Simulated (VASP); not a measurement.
# SiO2 (Quartz) (P3_121) in VASP: notebook

Aim: see how the results for SiO2 (Quartz) move with the level of theory and the settings. Levels: PBEsol, PBE. Tasks: relaxation of cell and atoms.

All numbers are computed with VASP 6.6.1; they aren't measurements. Logs are shortened: lines on timing, memory, paths and dates and some standing lists are left out, and cuts for length are marked.

## 1. Starting point

It takes space group P3_121 (No. 152, trigonal). The conventional cell has a = 4.949 Å, b = 4.949 Å, c = 5.445 Å, α = 90.00°, β = 90.00°, γ = 120.00°. Around Si (site symmetry 2) lie 4 O at 1.62 Å. O (site symmetry 1) has 2 Si at 1.62 Å as nearest neighbours.

## 2. Relaxation of cell and atoms, PBEsol

The input, INCAR:

```
SYSTEM = SiO2
PREC = Accurate
ENCUT = 600
EDIFF = 1E-7
ISMEAR = 0
SIGMA = 0.03
LREAL = .FALSE.
LASPH = .TRUE.
NELM = 80
ALGO = Normal
ISIF = 3
LWAVE = .FALSE.
LCHARG = .FALSE.
GGA = PS
IBRION = 2
NSW = 90
EDIFFG = -0.005
KPAR = 4
```

The input, KPOINTS:

```
regular mesh
0
G
  6 6 5
  0 0 0
```

The input, POSCAR:

```
SiO2                                    
1.0
    4.9492615053     -0.0000000000     -0.0000000000
   -2.4746307526      4.2861861935      0.0000000000
    0.0000000000     -0.0000000000      5.4445955816
  Si              O             
     3     6
Direct
     0.5302024311893215    0.0000000000000000    0.3333333332999970
     0.0000000000000000    0.5302024311893215    0.6666666667000030
     0.4697975688106786    0.4697975688106786    0.0000000000000000
     0.1450747731677078    0.4128081044749498    0.8815117623100620
     0.5871918955250506    0.7322666686927581    0.2148450956100592
     0.2677333313072417    0.8549252268322921    0.5481784290100650
     0.4128081044749496    0.1450747731677079    0.1184882376899378
     0.7322666686927580    0.5871918955250502    0.7851549043899410
     0.8549252268322924    0.2677333313072419    0.4518215709899349
```

Potentials or basis: VASP PAW PBE potentials, release 64 (Si, O).

The run is started by

```bash
$ cat potpaw_PBE.64/Si/POTCAR potpaw_PBE.64/O/POTCAR > POTCAR
$ mpirun -np 4 vasp_std > vasp.out
```

OUTCAR:

```text
SYSTEM = SiO2
   PREC = Accurate
   ENCUT = 600
   EDIFF = 1E-7
   ISMEAR = 0
   LREAL = .FALSE.
   LASPH = .TRUE.
   NELM = 80
   ISIF = 3
   GGA = PS
   IBRION = 2
   NSW = 90
   EDIFFG = -0.005

 ion  position               nearest neighbor table
   1  0.530  0.000  0.333-   5 1.62   9 1.62   7 1.62   6 1.62   3 3.08   3 3.08   2 3.08   2 3.08

   2  0.000  0.530  0.667-   6 1.62   8 1.62   4 1.62   9 1.62   3 3.08   3 3.08   1 3.08   1 3.08

   3  0.470  0.470  0.000-   7 1.62   4 1.62   5 1.62   8 1.62   1 3.08   1 3.08   2 3.08   2 3.08

   4  0.145  0.413  0.882-   3 1.62   2 1.62
   5  0.587  0.732  0.215-   1 1.62   3 1.62
   6  0.268  0.855  0.548-   2 1.62   1 1.62
   7  0.413  0.145  0.118-   3 1.62   1 1.62
   8  0.732  0.587  0.785-   2 1.62   3 1.62
   9  0.855  0.268  0.452-   1 1.62   2 1.62

  LATTYP: Found a hexagonal cell.
 ALAT       =     4.9492615053
 C/A-ratio  =     1.1000824215

  Lattice vectors:

 A1 = (   4.9492615053,   0.0000000000,   0.0000000000)
 A2 = (  -2.4746307526,   4.2861861935,   0.0000000000)
 A3 = (   0.0000000000,   0.0000000000,   5.4445955816)

Analysis of symmetry for initial positions (statically):
=====================================================================
 Subroutine PRICEL returns:
 Original cell was already a primitive cell.

 Routine SETGRP: Setting up the symmetry group for a
 hexagonal supercell.

 Subroutine GETGRP returns: Found  6 space group operations
 (whereof  2 operations were pure point group operations)
 out of a pool of 24 trial point group operations.

The static configuration has the point symmetry C_2 .
 The point group associated with its full space group is D_3 .

Analysis of symmetry for dynamics (positions and initial velocities):
=====================================================================
 Subroutine PRICEL returns:
 Original cell was already a primitive cell.

 Routine SETGRP: Setting up the symmetry group for a
 hexagonal supercell.

 Subroutine GETGRP returns: Found  6 space group operations
 (whereof  2 operations were pure point group operations)
 out of a pool of 24 trial point group operations.

The dynamic configuration has the point symmetry C_2 .
 The point group associated with its full space group is D_3 .

 Subroutine INISYM returns: Found  6 space group operations
 (whereof  2 operations are pure point group operations),
 and found     1 'primitive' translations

----------------------------------------------------------------------------------------

                                     Primitive cell

  volume of cell :     115.4987

  direct lattice vectors                    reciprocal lattice vectors
     4.949261505  0.000000000  0.000000000     0.202050346  0.116653822  0.000000000
    -2.474630753  4.286186193  0.000000000     0.000000000  0.233307643  0.000000000
     0.000000000  0.000000000  5.444595582     0.000000000  0.000000000  0.183668371

  length of vectors
     4.949261505  4.949261505  5.444595582     0.233307643  0.233307643  0.183668371

  position of ions in fractional coordinates (direct lattice)
     0.530202431  0.000000000  0.333333333
     1.000000000  0.530202431  0.666666667
     0.469797569  0.469797569  0.000000000
     0.145074773  0.412808104  0.881511762
     0.587191896  0.732266669  0.214845096
     0.267733331  0.854925227  0.548178429
     0.412808104  0.145074773  0.118488238
     0.732266669  0.587191896  0.785154904
     0.854925227  0.267733331  0.451821571

  ion indices of the primitive-cell ions
   primitive index   ion index
                 1           1
                 2           2
                 3           3
                 4           4
                 5           5
                 6           6
                 7           7
                 8           8
                 9           9

----------------------------------------------------------------------------------------

 KPOINTS: regular mesh

Automatic generation of k-mesh.
 Grid dimensions read from file:
 generate k-points for:    6    6    5

 Generating k-lattice:

  Cartesian coordinates                     Fractional coordinates (reciprocal lattice)
     0.033675058  0.019442304  0.000000000     0.166666667  0.000000000  0.000000000
     0.000000000  0.038884607  0.000000000     0.000000000  0.166666667  0.000000000
     0.000000000  0.000000000  0.036733674     0.000000000  0.000000000  0.200000000

  Length of vectors
     0.038884607  0.038884607  0.036733674

  Shift w.r.t. Gamma in fractional coordinates (k-lattice)
     0.000000000  0.000000000  0.000000000

 Subroutine IBZKPT returns following result:
 ===========================================

 Found     27 irreducible k-points:

 Following reciprocal coordinates:
            Coordinates               Weight
  0.000000  0.000000  0.000000      1.000000
  0.166667 -0.000000  0.000000      6.000000
  0.333333  0.000000  0.000000      6.000000
  0.500000  0.000000  0.000000      3.000000
  0.166667  0.166667  0.000000      6.000000
  0.333333  0.166667  0.000000     12.000000
[... 16 lines left out ...]
  0.500000  0.000000  0.400000      6.000000
  0.166667  0.166667  0.400000     12.000000
 [... further k-points ...]
   k-points           NKPTS =     27   k-points in BZ     NKDIM =     27   number of bands    NBANDS=     29
   number of dos      NEDOS =    301   number of ions     NIONS =      9
   total plane-waves  NPLWV =  76800
   dimension x,y,z NGX =    40 NGY =   40 NGZ =   48
   dimension x,y,z NGXF=    80 NGYF=   80 NGZF=   96
   ions per type =               3   6
   NGX,Y,Z   is equivalent  to a cutoff of  13.44, 13.44, 14.66 a.u.
   NGXF,Y,Z  is equivalent  to a cutoff of  26.87, 26.87, 29.31 a.u.
 SYSTEM =  SiO2
   PREC   = accura    normal or accurate (medium, high low for compatibility)
   ISTART =      0    job   : 0-new  1-cont  2-samecut
   ICHARG =      2    charge: 1-file 2-atom 10-const
   ISPIN  =      1    spin polarized calculation?
   LNONCOLLINEAR =      F non collinear calculations
   LSORBIT =      F    spin-orbit coupling
   LASPH  =      T    aspherical Exc in radial PAW
   ENCUT  =  600.0 eV  44.10 Ry    6.64 a.u.   9.88  9.88 10.87*2*pi/ulx,y,z
   NELM   =     80;   NELMIN=  2; NELMDL= -5     # of ELM steps
   EDIFF  = 0.1E-06   stopping-criterion for ELM
   LREAL  =      F    real-space projection
   EDIFFG = -.5E-02   stopping-criterion for IOM
   NSW    =     90    number of steps for IOM
   IBRION =      2    ionic relax: 0-MD 1-quasi-New 2-CG
   NFREE  =      1    steps in history (QN), initial steepest desc. (CG)
   ISIF   =      3    stress and relaxation
   ISYM   =      2    0-nonsym 1-usesym 2-fastsym
   POTIM  = 0.5000    time-step for ionic-motion
   TEBEG  =    0.0;   TEEND  =   0.0 temperature during run
   PSTRESS=    0.0 pullay stress
   NELECT =      48.0000    total number of electrons
   NUPDOWN=      -1.0000    fix difference up-down
   EMIN   =  10.00;   EMAX   =-10.00  energy-range for DOS
   EFERMI =   0.00;   METHOD = LEGACY
   ISMEAR =     0;   SIGMA  =   0.03  broadening in eV -4-tet -1-fermi 0-gaus
   EFERMI_NEDOS =   21; number of points for ismear=-14 and -15
   IALGO  =     38    algorithm
   IMIX   =      4    mixing-type and parameters
     AMIX     =   0.40;   BMIX     =  1.00
     AMIX_MAG =   1.60;   BMIX_MAG =  1.00
  volume/ion in A,a.u.               =      12.83        86.60
  Fermi-wavevector in a.u.,A,eV,Ry     =   1.221695  2.308669 20.307230  1.492539
  Thomas-Fermi vector in A             =   2.356868
   LORBIT       =      0    0 simple, 1 ext, 2 COOP (PROOUT), +10 PAW based schemes
   GGA     = PS    functional components
   LHFCALC =     F    Hartree Fock is set to
   AEXX    =    0.0000 exact exchange contribution
   IVDW    =     0    specifies the selected vdW correction
   LEPSILON=     F    determine dielectric tensor
   LRPA    =     F    only Hartree local field effects (RPA)
 conjugate gradient relaxation of ions
 non-spin polarized calculation
 Gauss-broadening in eV      SIGMA  =   0.03
  energy-cutoff  :      600.00
  volume of cell :      115.50
 maximum number of plane-waves:      3876
   NGX = 19   NGY = 19   NGZ = 21

--------------------------------------- Ionic step        1  -------------------------------------------

 number of electron      48.0000005 magnetization

 Free energy of the ion-electron system (eV)
  ---------------------------------------------------
  ext. energy  EPLUGINS =         0.00000000
  ---------------------------------------------------
  free energy    TOTEN  =       -74.03008325 eV

  energy without entropy =      -74.03008325  energy(sigma->0) =      -74.03008325

------------------------ aborting loop because EDIFF is reached ----------------------------------------

  FORCE on cell =-STRESS in cart. coord.  units (eV):
  Direction    XX          YY          ZZ          XY          YZ          ZX
  --------------------------------------------------------------------------------------
  -------------------------------------------------------------------------------------
  Total        0.0037723      0.0037723     -0.0229188      0.0000000      0.0000000      0.0000000
  in kB        0.0523293      0.0523293     -0.3179253      0.0000000      0.0000000      0.0000000
  external PRESSURE =      -0.0710889 kB  Pullay stress =       0.0000000 kB
[... 71 lines left out ...]
  energy  without entropy=      -74.0300640240  energy(sigma->0) =      -74.03006402

--------------------------------------- Ionic step        3  -------------------------------------------

 number of electron      48.0000005 magnetization

 Free energy of the ion-electron system (eV)
  ---------------------------------------------------
  ext. energy  EPLUGINS =         0.00000000
  ---------------------------------------------------
  free energy    TOTEN  =       -74.03008824 eV

  energy without entropy =      -74.03008824  energy(sigma->0) =      -74.03008824

 E-fermi :   1.0185     XC(G=0):  -9.3370

 val. band max:        0.8549375968   @ k =   0.3333   0.3333   0.0000
 cond. band min:       6.5669952450   @ k =   0.0000   0.0000   0.0000
 fundamental gap:      5.7120576482
 Fermi energy:         1.0184660621

 k-point     1 :       0.0000    0.0000    0.0000
  band No.  band energies     occupation
      1     -18.4083      2.00000
      2     -16.9005      2.00000
      3     -16.9005      2.00000
      4     -16.2606      2.00000
      5     -16.2363      2.00000
      6     -16.2363      2.00000
[... 757 lines left out ...]
     28      10.3643      0.00000
     29      10.7500      0.00000

 [... further k-points ...]
[... 5 lines left out ...]
  --------------------------------------------------------------------------------------
  -------------------------------------------------------------------------------------
  Total       -0.0037854     -0.0037854     -0.0024003     -0.0000000      0.0000000      0.0000000
  in kB       -0.0525120     -0.0525120     -0.0332970     -0.0000000      0.0000000      0.0000000
  external PRESSURE =      -0.0461070 kB  Pullay stress =       0.0000000 kB
[... 24 lines left out ...]
  FREE ENERGIE OF THE ION-ELECTRON SYSTEM (eV)
  ---------------------------------------------------
  free  energy   TOTEN  =       -74.0300882406 eV

  energy  without entropy=      -74.0300882406  energy(sigma->0) =      -74.03008824

 reached required accuracy - stopping structural energy minimisation
```

It took 44 s on 4 MPI ranks of Intel Xeon 6975P-C (Granite Rapids), shared host; peak memory 0.3 GiB.

Results:

| Item | Value |
| --- | --- |
| Free energy | -74.0301 eV |
| Energy gained by relaxing | 0.0 meV/atom |
| Ionic steps | 3 |
| Pressure after relaxing | 0.0 GPa |
| Largest force after relaxing | 0.005 eV/Å |
| Band gap on the k mesh | 5.71 eV, indirect (least direct gap 6.02 eV) |

Forces on the atoms (eV/Å):
```
Si   0.002  0.000  0.000
Si  -0.001  0.002  0.000
Si  -0.001 -0.002  0.000
O    0.002 -0.004  0.001
O    0.003  0.004  0.001
O   -0.005  0.001  0.001
O   -0.005 -0.001 -0.001
O    0.002  0.004 -0.001
O    0.003 -0.004 -0.001
```

Final structure:
```xyz
9
Lattice="4.9493 0.0000 0.0000 -2.4746 4.2862 0.0000 0.0000 0.0000 5.4444" Properties=species:S:1:pos:R:3 pbc="T T T"
Si    0.1494    4.2862    1.8148
Si   -1.3120    2.2725    3.6296
Si    1.1626    2.0138    0.0000
O    -0.3036    1.7693    4.7992
O     1.0942    3.1386    1.1696
O    -0.7906    3.6645    2.9844
O     1.6841    0.6217    0.6452
O     2.1710    2.5169    4.2748
O     3.5688    1.1476    2.4600
```

Levels at points of the mesh, in eV from the valence-band top:
```
           k point  band 22  band 23  band 24  band 25  band 26  band 27
(0.00, 0.00, 0.00)    -0.69    -0.31    -0.31     5.71     9.03     9.03
(0.50, 0.00, 0.00)    -0.76    -0.27    -0.04     7.94     8.71     9.39
```

Caveat: the PAW data sets were made with another functional, which shifts forces and pressure a little; an odd mesh through Γ misses points on the zone boundary, where band edges often lie. PBEsol gaps usually lie below the measured ones, often by a third to a half.

(Part 1 of 2 ends here.)
